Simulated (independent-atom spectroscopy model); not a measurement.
k-ratios are calculated against notional pure-element standards by Monte Carlo with 8000 tracks; absorption is included, secondary fluorescence is not, and H to Be give no line.

Q: At 15 keV and take-off angle 52.5° a compound of density 7.911 g/cm³ gives the k-ratios Ti Kα 0.441, Hg Mα 0.526. It holds only these elements. What is its simplest formula?

A: The composition follows by iterating the matrix correction: Ti₃Hg, with mass fractions Ti 41.7 %, Hg 58.3 %. The matrix corrections, mass fraction over k-ratio, are Ti 0.95, Hg 1.11; the escaping fractions of the generated X-rays are Ti 0.90, Hg 0.83.

Run: 0.62 s of CPU time on 1 thread of Intel(R) Xeon(R) Processor @ 2.60GHz (shared host), peak memory 0.87 GiB. The time includes the standards where they had not yet been cached.
